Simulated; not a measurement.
## How fast does Li move in CaS?

Method: DFT PBEsol, scalar-relativistic, plane waves, PAW. Run with 420 eV cutoff, 2×2×2 k-mesh, Gaussian smearing of 0.02 eV, no spin polarisation.

Host crystal, relaxed:

```yaml
crystal:
  lattice:
    - [0.00000, 2.81658, 2.81658]
    - [2.81658, 0.00000, 2.81658]
    - [2.81658, 2.81658, 0.00000]
  atoms:
    - { symbol: Ca, position: [0.00000, 0.00000, 0.00000] }
    - { symbol: S, position: [0.50000, 0.50000, 0.50000] }
```

In a supercell of 16 host sites with charge +1, interstitial Li hops to an equivalent place, moving 2.82 Å. Climbing-image nudged elastic band at fixed cell; the order of the saddle wasn't checked, and the small cell leaves errors of about a tenth of an eV.

```csv
image,path (Å),E − E(0) (eV)
0,0.00,0.000
1,0.50,0.312
2,1.01,1.020
3,1.51,1.405
4,2.01,1.024
5,2.52,0.318
6,3.02,0.000
```

Problem. What are the barriers forward and back, and what attempt frequency does the shape suggest?

Solution. Forward 1.41 eV, back 1.41 eV, the ends being level. For a sinusoidal profile E_b sin²(πx/l), with the Li atom alone moving, ν = (1/l)√(E_b/2m) = 1.1×10¹³ s⁻¹, within an order of magnitude of the customary 10¹³ s⁻¹; a true prefactor needs the vibrations at the minimum and at the saddle.

Problem. With ν = 10¹³ s⁻¹, give the forward jump rate along this one path, the wait 1/k for that jump, the diffusivity D ≈ l²k and the distance √(Dt) covered in an hour at 300, 600 and 1000 K, taking the host as solid throughout.

Solution. k = ν exp(−E_b/k_BT):
```json
{"T (K)": "300", "k (1/s)": "2.5×10⁻¹¹", "wait (s)": "4.0×10¹⁰", "D (cm²/s)": "2.0×10⁻²⁶", "√(Dt) in 1 h (nm)": "8.4×10⁻⁵"}
{"T (K)": "600", "k (1/s)": "16", "wait (s)": "0.063", "D (cm²/s)": "1.2×10⁻¹⁴", "√(Dt) in 1 h (nm)": "67"}
{"T (K)": "1000", "k (1/s)": "8.3×10⁵", "wait (s)": "1.2×10⁻⁶", "D (cm²/s)": "6.6×10⁻¹⁰", "√(Dt) in 1 h (nm)": "1.5×10⁴"}
```

D = l²k holds for six equivalent jumps in three dimensions (z l²k/6) and is a scale otherwise. Long-range transport needs a connected net of such jumps, and traps slow it. D is that of an interstitial already there. An error of 0.1 eV in the barrier changes k by a factor of 48 at 300 K and 3.2 at 1000 K.

Cost: 1 run of about 3.8 core-minutes, on Intel Xeon Platinum 8488C (Sapphire Rapids) (shared hosts).